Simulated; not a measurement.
# Calculated ⁴⁹Ti nuclear quadrupole resonance for TiZn2O4

Cell: a Materials Project structure (computed, not necessarily an observed phase).

Space group Imma (No. 74); a = 5.9719, b = 6.0238, c = 8.7409 Å.

```csv
site,Wyckoff,site symmetry,x,y,z
Ti,4b,2/m..,0.0000,0.5000,0.5000
Zn3,4e,mm2,0.0000,0.2500,0.1390
Zn4,4d,.2/m.,0.2500,0.7500,0.2500
O7,8h,m..,0.0000,0.5137,0.2753
O9,8i,.m.,0.7770,0.7500,0.5041
```

One atom of each set is listed; the run and its k-mesh use a cell of 14 atoms with edges of 6.09, 6.09, 6.09 Å.

Method: Kohn–Sham DFT, r2SCAN, plane waves and PAW, scalar-relativistic, 500 eV cutoff, Γ-centred 5×5×5 k-points, Fermi–Dirac smearing 0.02 eV.

⁴⁹Ti: I = 7/2, Q = 247.0 mb (year-2017 value). Static lattice, zero field.

Problem. The simulated lines lie at 2.69, 2.79, 4.26, 5.49 MHz. What are |C_Q|, η and |V_zz| at Ti?

Solution. For I = 7/2 and η = 0 the lines are |C_Q|/14 times 1, 2 and 3; η shifts the lowest up most. At large η the states mix, and weaker lines appear at sums of the main ones; lines under 5 % of the strongest are left out. Here |C_Q| = 20.7 MHz, η = 0.61 and |V_zz| = 3.46 × 10²¹ V/m². The calculation gives V_zz negative; the lines don't show the sign. The site has 6 O at 1.97–2.01 Å.

At this cell the r2SCAN pressure is -7 GPa, so with r2SCAN the cell would shrink if it were relaxed. The entry's cell may itself be off.

Time and hardware: the run behind this (14 atoms in its input) needed 1.9 min on one thread of Arm Neoverse N1. The command was `dft run input.yaml --threads 1 --pin off --max-ram 2560MiB --backend cpu --events-out ev --progress --plain --runs-dir out`. The host was shared with other jobs. The program was a development build.
